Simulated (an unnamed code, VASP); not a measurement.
# Two plane-wave programs on GaAs2

```
Ga As
1.0
     4.90516    0.00000    0.00000
    -2.45258    4.24799    0.00000
     0.00000    0.00000    2.85112
Ga As
1 2
Direct
  0.00000 0.00000 0.00000
  0.66667 0.33333 0.50000
  0.33333 0.66667 0.50000
```

Alike in both runs: functional PBE; k mesh 12 × 12 × 14; occupations gaussian, width 0.1 eV; no spin polarisation.

The unnamed code relaxed the structure, and its values are those at the end. VASP's run is a single point on that final structure, the one shown.

|  | VASP | unnamed code |
| --- | --- | --- |
| version | VASP 6.6.1 | unnamed code |
| potentials or method | VASP PAW PBE potentials, release 64 (Ga_d, As) | scalar-relativistic, plane waves, PAW |
| plane-wave cutoff (eV) | 520 | 420 |
| valence electrons in the cell | 23 | 43 |

```csv
,VASP,unnamed code,unnamed code less VASP
gap on the k mesh at the Fermi level (eV),none,none,-
pressure (GPa),0.1,0.0,-0.08
```

A gap of «none» marks a metal or a gap that the smearing closes. The functional is the same, so the differences come from potentials, cutoffs and numerics. The two sets of potentials don't hold the same shells in valence.
